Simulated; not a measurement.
Set up this calculation, as the native input.

```yaml
Task: single point
Functional: PBE
Potentials_or_basis: built-in PAW
Cutoff: "420 eV (not typed: the program's choice for these potentials)"
k_mesh: 10 × 10 × 10
Occupations: fermi-dirac, width 0.05 eV
Spin: no spin polarisation
```

BeNi:

```xyz
2
Lattice="2.5870 0.0000 0.0000 0.0000 2.5870 0.0000 0.0000 0.0000 2.5870" Properties=species:S:1:pos:R:3 pbc="T T T"
Ni    1.2935    1.2935    1.2935
Be    0.0000    0.0000    0.0000
```

The cell comes from a database or a generator and needn't be the stable form of this composition.

The input as run:

input.yaml

```yaml
crystal:
  lattice:
    - [2.58699959, 0.0, 0.0]
    - [0.0, 2.58699959, 0.0]
    - [0.0, 0.0, 2.58699959]
  atoms:
    - { symbol: Ni, position: [0.5, 0.5, 0.5] }
    - { symbol: Be, position: [0.0, 0.0, 0.0] }
hamiltonian:
  xc: pbe
  pseudopotentials: { kind: paw }
kpoints:
  mp_grid: { grid: [10, 10, 10] }
scf:
  occupations: { method: fermi_dirac, width: 0.05 }
output:
  forces: true
  stress: true
  eigenvalues: true
```

Potentials or basis: built-in PAW.

Launch:

```sh
$ dft run input.yaml --threads 2 --pin off --max-ram 5632MiB --backend cpu --events-out ev --progress --plain --runs-dir out
```

Results of the run:

The pressure is 5.6 GPa. The band gap on the k mesh is none (metal or under the smearing width).

It took 0.71 s on 2 threads of Arm Neoverse V1 (shared host), peak memory 0.27 GiB.
